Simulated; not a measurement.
# ZnB₂H₈ — ¹¹B NMR of the central transition

Cell: a computed structure from the Materials Project (it need not be an observed phase).

Space group Pmc2_1 (No. 26); a = 4.2036, b = 5.6188, c = 8.0022 Å.

```
site  Wyckoff  site symmetry       x       y       z
  Zn       2a            m..  0.0000  0.3015  0.0102
  B3       2b            m..  0.5000  0.8959  0.4725
  B4       2a            m..  0.0000  0.5356  0.2464
  H7       2b            m..  0.5000  0.3080  0.9216
  H8       4c              1  0.7234  0.0645  0.0707
  H9       4c              1  0.7525  0.4806  0.1778
 H10       2a            m..  0.0000  0.2487  0.7538
 H11       2a            m..  0.0000  0.4239  0.3796
 H15       2b            m..  0.5000  0.0350  0.3599
```

One atom of each set is listed.

Computed with an electronic-structure code: DFT, r2SCAN, plane waves and PAW, scalar-relativistic, 500 eV cutoff, Γ-centred 7×5×4 k-points, Fermi–Dirac smearing 0.02 eV.

¹¹B has I = 3/2 and Q = 40.59 mb (Pyykkö 2018); at 11.7 T its Larmor frequency is ν₀ = 159.9 MHz. Only the quadrupole interaction is simulated: positions count from each site's isotropic chemical shift, and J coupling is left out, as are shift anisotropy and dipolar coupling, which fast spinning averages.

Q: Give C_Q, η, the quadrupolar product P_Q = |C_Q|(1 + η²/3)^½, the second-order isotropic shift and the breadth of the pattern (fast magic-angle spinning) for each B site.

A: 

```csv
site,first shell,C_Q (MHz),η,P_Q (MHz),δ_QIS (ppm),breadth (kHz)
B3,4 H at 1.19–1.24 Å,1.11,0.58,1.17,-1.33,0.494
B4,4 H at 1.21–1.24 Å,0.835,0.19,0.839,-0.689,0.248
```

δ_QIS = −(ν_Q²/30ν₀²)[I(I+1) − 3/4](1 + η²/3) × 10⁶ ppm with ν_Q = 3|C_Q|/[2I(2I−1)]; it falls as 1/B₀² in ppm, and the breadth as 1/B₀ in kHz.

Time and hardware: the run behind this (22 atoms in its input) took 56 s of wall time on one thread of Intel Xeon Platinum 8375C (Ice Lake). Command: `dft run input.yaml --threads 1 --pin off --max-ram 2560MiB --backend cpu --events-out ev --progress --plain --runs-dir out`. The host was shared with other jobs. The program was a development build.
